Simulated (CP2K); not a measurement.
# HgS (F-43m) in CP2K: settings compared, part 3 of 3

CP2K 2026.2.

## Step 6: Band structure, r2SCAN

Input file hgs_bands.inp:

```
&GLOBAL
  PROJECT hgs_bands
  RUN_TYPE ENERGY_FORCE
  PRINT_LEVEL LOW
&END GLOBAL
&FORCE_EVAL
  METHOD QS
  STRESS_TENSOR ANALYTICAL
  &DFT
    BASIS_SET_FILE_NAME BASIS_MOLOPT_UZH
    POTENTIAL_FILE_NAME POTENTIAL_UZH
    &MGRID
      CUTOFF 675
      REL_CUTOFF 60
      NGRIDS 4
    &END MGRID
    &QS
      METHOD GPW
      EPS_DEFAULT 1.0E-9
    &END QS
    &KPOINTS
      SCHEME MONKHORST-PACK 8 8 8
      GAMMA_CENTERED T
      SYMMETRY T
      SYMMETRY_BACKEND SPGLIB
    &END KPOINTS
    &SCF
      SCF_GUESS ATOMIC
      EPS_SCF 1.0E-6
      MAX_SCF 100
      ADDED_MOS 10
      CHOLESKY OFF
      EPS_EIGVAL 1.0E-7
      &DIAGONALIZATION ON
        ALGORITHM STANDARD
      &END DIAGONALIZATION
      &MIXING ON
        METHOD BROYDEN_MIXING
        ALPHA 0.4
        BETA 1.5
        NBUFFER 8
      &END MIXING
      &SMEAR ON
        METHOD FERMI_DIRAC
        ELECTRONIC_TEMPERATURE [K] 580.226
      &END SMEAR
    &END SCF
    &XC
      &XC_FUNCTIONAL
        &MGGA_X_R2SCAN
        &END MGGA_X_R2SCAN
        &MGGA_C_R2SCAN
        &END MGGA_C_R2SCAN
      &END XC_FUNCTIONAL
    &END XC
    &PRINT
      &KPOINTS ON
      &END KPOINTS
      &MULLIKEN ON
      &END MULLIKEN
      &MO ON
        ENERGIES T
        OCCUPATION_NUMBERS T
        &EACH
          QS_SCF 0
        &END EACH
        ADD_LAST NUMERIC
      &END MO
      &LOWDIN ON
      &END LOWDIN
      &HIRSHFELD ON
        SHAPE_FUNCTION DENSITY
      &END HIRSHFELD
      &BAND_STRUCTURE
        FILE_NAME bands.bs
        ADDED_MOS 4
        &KPOINT_SET
          UNITS B_VECTOR
          NPOINTS 10
          SPECIAL_POINT GAMMA 0.00000000 0.00000000 0.00000000
          SPECIAL_POINT X 0.50000000 0.00000000 0.50000000
          SPECIAL_POINT W 0.50000000 0.25000000 0.75000000
          SPECIAL_POINT K 0.37500000 0.37500000 0.75000000
          SPECIAL_POINT GAMMA 0.00000000 0.00000000 0.00000000
          SPECIAL_POINT L 0.50000000 0.50000000 0.50000000
          SPECIAL_POINT U 0.62500000 0.25000000 0.62500000
          SPECIAL_POINT W 0.50000000 0.25000000 0.75000000
          SPECIAL_POINT L 0.50000000 0.50000000 0.50000000
          SPECIAL_POINT K 0.37500000 0.37500000 0.75000000
        &END KPOINT_SET
        &KPOINT_SET
          UNITS B_VECTOR
          NPOINTS 10
          SPECIAL_POINT U 0.62500000 0.25000000 0.62500000
          SPECIAL_POINT X 0.50000000 0.00000000 0.50000000
        &END KPOINT_SET
      &END BAND_STRUCTURE
    &END PRINT
  &END DFT
  &SUBSYS
    &CELL
      A 4.1377767515 0.0000000000 0.0000000000
      B 2.0688883757 3.5834197820 0.0000000000
      C 2.0688883757 1.1944732607 3.3784805702
      PERIODIC XYZ
    &END CELL
    &COORD
      SCALED
      Hg  0.0000000000 0.0000000000 0.0000000000
      S   0.7500000000 0.7500000000 0.7500000000
    &END COORD
    &KIND Hg
      BASIS_SET TZVP-MOLOPT-SCAN-GTH-q12
      POTENTIAL GTH-SCAN-q12
    &END KIND
    &KIND S
      BASIS_SET TZVP-MOLOPT-SCAN-GTH-q6
      POTENTIAL GTH-SCAN-q6
    &END KIND
    &PRINT
      &ATOMIC_COORDINATES ON
      &END ATOMIC_COORDINATES
      &CELL ON
      &END CELL
    &END PRINT
  &END SUBSYS
  &PRINT
    &FORCES ON
    &END FORCES
    &STRESS_TENSOR ON
    &END STRESS_TENSOR
  &END PRINT
&END FORCE_EVAL
```

Potentials or basis: POTENTIAL_UZH Hg GTH-SCAN-q12, S GTH-SCAN-q6; TZVP-MOLOPT-SCAN-GTH basis.

Command:

```bash
$ OMP_NUM_THREADS=2 cp2k.psmp -i hgs_bands.inp -o hgs_bands.out
```

hgs_bands.out:

```text

 CP2K| version string:                                       CP2K version 2026.2
 CP2K| Input file name                                             hgs_bands.inp

 GLOBAL| Force Environment number                                              1
 GLOBAL| Basis set file name                                    BASIS_MOLOPT_UZH
 GLOBAL| Potential file name                                       POTENTIAL_UZH
 GLOBAL| MM Potential file name                                     MM_POTENTIAL
 GLOBAL| Coordinate file name                                      __STD_INPUT__
 GLOBAL| Method name                                                        CP2K
 GLOBAL| Project name                                                  hgs_bands
 GLOBAL| Run type                                                   ENERGY_FORCE
 GLOBAL| FFT library                                                       FFTW3
[... 5 lines left out ...]
 GLOBAL| Global print level                                                  LOW
 GLOBAL| Total number of message passing processes                             1
 GLOBAL| Number of threads for this process                                    2
 GLOBAL| CPU model name                                                  UNKNOWN

 CELL| Volume [angstrom^3]:                                            50.094053
 CELL| Vector a [angstrom]:       4.138     0.000     0.000   |a| =     4.137777
 CELL| Vector b [angstrom]:       2.069     3.583     0.000   |b| =     4.137777
 CELL| Vector c [angstrom]:       2.069     1.194     3.378   |c| =     4.137777
 CELL| Angle (b,c), alpha [degree]:                                    60.000000
 CELL| Angle (a,c), beta  [degree]:                                    60.000000
[... 541 lines left out ...]
 KPOINTS| Number of k-point sets                                               2
 KPOINTS| Number of added MOs/bands                                            4
 KPOINTS| Number of k-points in set    1                                      91
 KPOINTS| In units of b-vector [2pi/Bohr]
 KPOINTS| Special point     1       GAMMA     0.000000     0.000000     0.000000
 KPOINTS| Special point     2           X     0.500000     0.000000     0.500000
 KPOINTS| Special point     3           W     0.500000     0.250000     0.750000
 KPOINTS| Special point     4           K     0.375000     0.375000     0.750000
 KPOINTS| Special point     5       GAMMA     0.000000     0.000000     0.000000
 KPOINTS| Special point     6           L     0.500000     0.500000     0.500000
 KPOINTS| Special point     7           U     0.625000     0.250000     0.625000
 KPOINTS| Special point     8           W     0.500000     0.250000     0.750000
 KPOINTS| Special point     9           L     0.500000     0.500000     0.500000
 KPOINTS| Special point    10           K     0.375000     0.375000     0.750000
 KPOINTS| Number of k-points in set    2                                      11
 KPOINTS| In units of b-vector [2pi/Bohr]
 KPOINTS| Special point     1           U     0.625000     0.250000     0.625000
 KPOINTS| Special point     2           X     0.500000     0.000000     0.500000

 ENERGY| Total FORCE_EVAL ( QS ) energy [hartree]            -51.137514397566378

 FORCES| Atomic forces [hartree/bohr]
 FORCES|   Atom     x               y               z               |f|
 FORCES|      1 -3.03057090E-09  2.89890594E-08  1.57174526E-06   1.57201550E-06
 FORCES|      2  2.73000754E-09 -2.86893630E-08 -1.57247833E-06   1.57274239E-06
 FORCES| Sum    -3.00563361E-10  2.99696382E-10 -7.33068122E-10
 FORCES| Total atomic force                                       8.47080354E-10

 STRESS| Analytical stress tensor [bar]
 STRESS|                        x                   y                   z
 STRESS|      x        2.10154143089E+04   6.21661521442E-03  -1.05734829634E-02
 STRESS|      y        6.21661521442E-03   2.10067445197E+04  -2.80606567719E-01
 STRESS|      z       -1.05734829634E-02  -2.80606567719E-01   2.10133416046E+04
 STRESS| 1/3 Trace                                             2.10118334777E+04
 STRESS| Determinant                                           9.27666408230E+12

 STRESS| Eigenvectors and eigenvalues of the analytical stress tensor [bar]
 STRESS|                        1                   2                   3
 STRESS| Eigenvalues   2.10067326018E+04   2.10133534618E+04   2.10154143696E+04
 STRESS|      x          -0.000663752226      0.005253906903      0.999985977849
 STRESS|      y           0.999099691041     -0.042414883538      0.000886010918
 STRESS|      z           0.042418943809      0.999086269607     -0.005221023790
```

What came out:

```
Free energy            : -1391.5225 eV
Pressure               : 2.1 GPa
Band gap on the k mesh : none (metal or under the smearing width)
Mulliken charges       : Hg +0.66; S -0.66 e
Hirshfeld charges      : Hg +0.24; S -0.24 e
```

Levels at the corners of the path, in eV from the Fermi level:
```
point  band 7  band 8  band 9  band 10  band 11  band 12
    Γ   -0.37   -0.05   -0.05    -0.05     6.23     6.23
    X   -5.07   -2.54   -2.54     3.38     3.65     8.92
    W   -5.41   -3.05   -2.48     3.98     5.60     7.11
    K   -5.34   -3.07   -2.06     3.49     4.97     8.57
    Γ   -0.37   -0.05   -0.05    -0.05     6.23     6.23
    L   -5.81   -1.10   -1.10     1.69     7.08     7.08
    U   -5.34   -3.07   -2.06     3.49     4.97     8.57
    W   -5.41   -3.05   -2.48     3.98     5.60     7.11
    L   -5.81   -1.10   -1.10     1.69     7.08     7.08
    K   -5.34   -3.07   -2.06     3.49     4.97     8.57
    U   -5.34   -3.07   -2.06     3.49     4.97     8.57
    X   -5.07   -2.54   -2.54     3.38     3.65     8.92
```

Caveat: Mulliken charges move with the basis; spin-orbit coupling is left out, which moves the levels of the heavy elements; the basis of atomic orbitals isn't converged, which shifts pressures, moduli and gaps.

## Step 7: Overview

```csv
level,potentials or basis,smearing,NGRIDS,points a segment of the path (NPOINTS),bands added on the path,CUTOFF of the grids,gap on the mesh (eV),pressure (GPa)
PBE,"POTENTIAL_UZH Hg GTH-PBE-q12, S GTH-PBE-q6; TZVP-MOLOPT-PBE-GTH basis",fermi-dirac 0.05 eV,5,10,4,450 Ry,none,5.1
PBE,"POTENTIAL_UZH Hg GTH-PBE-q12, S GTH-PBE-q6; TZVP-MOLOPT-PBE-GTH basis",fermi-dirac 0.1 eV,4,8,6,450 Ry,none,5.1
LDA,"GTH_POTENTIALS Hg GTH-PADE-q12, S GTH-PADE-q6; TZVP-MOLOPT-PBE-GTH basis",fermi-dirac 0.01 eV,4,8,2,450 Ry,none,-0.8
PBEsol,"POTENTIAL_UZH Hg GTH-PBE-q12, S GTH-PBE-q6; TZVP-MOLOPT-PBE-GTH basis",fermi-dirac 0.05 eV,5,8,2,450 Ry,none,2.0
r2SCAN,"POTENTIAL_UZH Hg GTH-SCAN-q12, S GTH-SCAN-q6; TZVP-MOLOPT-SCAN-GTH basis",fermi-dirac 0.05 eV,4,10,4,675 Ry,none,2.1
```

Alike in all rows: task band structure; no spin polarisation; cell as given; k mesh 8 × 8 × 8.

Caveats: spin-orbit coupling is left out, which moves the levels of the heavy elements; the basis of atomic orbitals isn't converged, which shifts pressures, moduli and gaps; the potentials were made for another functional, which shifts forces and pressure (some runs).

Total energies depend on the potentials used, so only differences within one code and one set of settings carry meaning.
